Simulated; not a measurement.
BaGaGeH, DFT, PBEsol, all-electron PAW with datasets made for the crystal, scalar-relativistic, run on 1 thread of Arm Neoverse V2 on a shared host.

The geometry is COD entry 4124024, unchecked; take it as a test cell. The listed cell was then made from it by scaling, straining or moving an atom.

Command: `dft run input.yaml --threads 1 --pin off --max-ram 4096MiB --backend cpu --events-out ev --progress --plain --runs-dir out`

```yaml
crystal:
  lattice:
    - [4.4616200392, 0.0, 0.0]
    - [-2.2308100195, 3.863876296, 0.0]
    - [0.0, 0.0, 5.3720340775]
  atoms:
    - { symbol: Ba, position: [0.3333333333, 0.6666666667, 0.0] }
    - { symbol: Ga, position: [0.0, 0.0, 0.5506] }
    - { symbol: Ge, position: [0.6666666667, 0.3333333333, 0.4463] }
    - { symbol: H, position: [0.0, 0.0, 0.883] }
kpoints:
  mp_grid: { grid: [8, 8, 6] }
scf:
  occupations: { method: fermi_dirac, width: 0.02 }
hamiltonian:
  xc: pbesol
  pseudopotentials: { kind: all_electron, datasets: crystal }
output:
  forces: true
  stress: true
  eigenvalues: true
  efg: { contact_densities: true }
```

Problem. How large is the problem that the program sets up?

Solution. 50 irreducible k-points, 1325 plane waves at Γ, 23 bands.

Problem. About how long does it take, and how much memory does it use?

Solution. 42 s of wall time for 9 SCF iterations, with a peak of 1 GiB. Times on shared machines scatter by tens of per cent.

Problem. And the same cell and mesh by frozen-core PAW, asked for forces, stress, eigenvalues, efg, on the same hardware?

Solution. 14 s, peak memory 0.45 GiB.
